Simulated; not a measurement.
TaSnS₂: reading a single point

```
Ta S Sn
1.0
     1.65746    2.87080    0.00000
    -1.65746    2.87080    0.00000
     0.00000    0.00000   17.48923
Ta S Sn
2 4 2
Direct
  0.33330 0.33340 0.25000
  0.66660 0.66670 0.75000
  0.00000 0.00000 0.16000
  0.00000 0.00000 0.66000
  0.00000 0.00000 0.34000
  0.00000 0.00000 0.84000
  0.00000 0.00000 0.00000
  0.00000 0.00000 0.50000
```

Method: r2SCAN, no spin polarisation; PAW, plane waves to 500 eV, 12×12×2 Γ-centred mesh, fermi-dirac occupations (width 0.0388 eV), atoms fixed.

**Stress.** The pressure is -0.2 GPa (compression positive), so with the atoms held at these fractions the cell is close to zero pressure.
**Electronic structure.** It is a metal, with about 2.2 states/eV a cell as the mean within 0.25 eV of the Fermi level, mostly Ta d (45 %), Sn p (27 %) and S p (14 %).
**Forces.** The largest is on S3 (and as large on other atoms): 0.31 eV/Å, components (0.00, 0.00, 0.31). It makes 51° with the line to a nearest neighbour, Ta1 at 2.48 Å.
**Formation energy.** -0.94 eV an atom against the elements' usual phases (free molecules for gases, crystals otherwise, with no correction for O₂ or N₂), so it is bound against them; other compounds may still compete. Relaxing would lower it.

Origin: a database entry at a rescaled volume. 

The run behind this (8 atoms in its input) took 2.3 min on one thread (processor not recorded). The program was a development build.
